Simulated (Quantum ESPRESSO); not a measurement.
Runs of Quantum ESPRESSO 7.5 on FeO2. It takes space group R-3m (No. 166, trigonal). Conventional cell: a = 2.992 Å, b = 2.992 Å, c = 14.763 Å, α = 90.00°, β = 90.00°, γ = 120.00°. Around Fe (site symmetry -3m) lie 6 O at 1.98 Å. O (site symmetry 3m) is surrounded by 3 Fe at 1.98 Å. The cell comes from a database or a generator and needn't be the stable form of this composition.

```tsv
level	U	gap on the mesh (eV)	pressure (GPa)	moment (μB)	largest force (eV/Å)
PBEsol+U	Fe d U = 5 eV	none	(c)	4.00	(b)
PBEsol+U	Fe d U = 3 eV	none	-6.9	4.00	0.48
PBEsol	-	none	-24.1	2.00	1.62
PBEsol+U	Fe d U = 8 eV	none	1.2	4.00	(a)
PBEsol+U	Fe d U = 4 eV	none	-5.2	4.00	0.35
```

Alike in all rows: task projected density of states; potentials or basis GBRV 1.5 PBEsol; spin collinear, ferromagnetic start; cell as given; k mesh 6 × 6 × 6; cutoff (eV) 762; smearing fermi-dirac 0.05 eV; the mesh is coarse, so values aren't converged.

Question: Fill in the values left out.

Answer: (a) 0.12; (b) 0.22; (c) -3.6.

Caveats: all runs use coarse meshes; a cell with one magnetic atom can't hold antiferromagnetic order, which such compounds often take; semilocal functionals often make such compounds metallic where correlation or magnetic order opens a gap, which also shifts bond lengths (some runs); forces of over 1 eV/Å show positions far from the minimum, so gaps and moduli don't describe the material at rest (some runs).

A gap of «none» marks a metal or a gap under the smearing width.

Time and hardware: 5 timed runs behind this (inputs of 3 atoms) took 2.1 to 2.2 min of wall time each (median 2.2 min), on 2 MPI ranks of Intel Xeon Platinum 8488C (Sapphire Rapids). The hosts were shared with other jobs.
